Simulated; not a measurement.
Mg3Si:

```
Si Mg
1.0
     3.12725    0.00000    0.00000
     0.00000    4.93519    0.00000
     0.00000    0.00000    5.19634
Si Mg
1 3
Direct
  0.50000 0.00000 0.16437
  0.50000 0.50000 0.84138
  0.00000 0.50000 0.32648
  0.00000 0.00000 0.66778
```

The cell comes from a database or a generator and needn't be the stable form of this composition.

| Property | Result |
| --- | --- |
| Program | unnamed code |
| Task | relaxation of cell and atoms |
| Functional | PBEsol |
| Dispersion | D3(BJ) |
| Potentials or basis | built-in PAW |
| Cutoff | 420 eV (not typed: the program's choice for these potentials) |
| k mesh | 9 × 6 × 5 |
| Occupations | fermi-dirac, width 0.05 eV |
| Spin | no spin polarisation |

At the start: volume 20.05 Å³/atom.

Where does the relaxation end?

It ends after 8 steps and the volume is 18.48 Å³/atom (-7.9 %); space group Pmm2 (No. 25, to 0.05 Å).

The path:
| step | energy change (eV) | largest force (eV/Å) | volume (Å³) |
| --- | --- | --- | --- |
| 1 | 0.0000 | 0.0346 | 80.20 |
| 2 | -0.0786 | 0.0474 | 73.69 |
| 3 | -0.0926 | 0.0663 | 73.52 |
| 4 | -0.1169 | 0.0348 | 73.22 |
| 5 | -0.1251 | 0.0200 | 74.27 |
| 6 | -0.1259 | 0.0017 | 73.94 |
| 7 | -0.1259 | 0.0022 | 73.90 |
| 8 | -0.1257 | 0.0022 | 73.90 |

Final structure:
```
Si Mg
1.0
     2.88354    0.00000    0.00000
     0.00000    4.89197    0.00000
     0.00000    0.00000    5.23888
Si Mg
1 3
Direct
  0.50000 0.00000 0.16116
  0.50000 0.50000 0.84531
  0.00000 0.50000 0.33211
  0.00000 0.00000 0.66143
```

Caveat: the plane-wave basis is chosen anew once the cell has moved, so the energies of steps on either side of that aren't comparable; pairwise dispersion overbinds metals, which lowers pressure and volume; the PAW data sets come from PBE, with cores solved anew for the run's functional, which leaves a small shift of forces and pressure.

Run time: the PBEsol+D3(BJ) cell relaxation behind this (4 atoms in its input) took 52 s on 2 threads of Arm Neoverse V1, with a peak memory of 0.42 GiB. Launch command: `dft run input.yaml --threads 2 --pin off --max-ram 5632MiB --backend cpu --events-out ev --progress --plain --runs-dir out`. The host was shared, and the program was a development build.
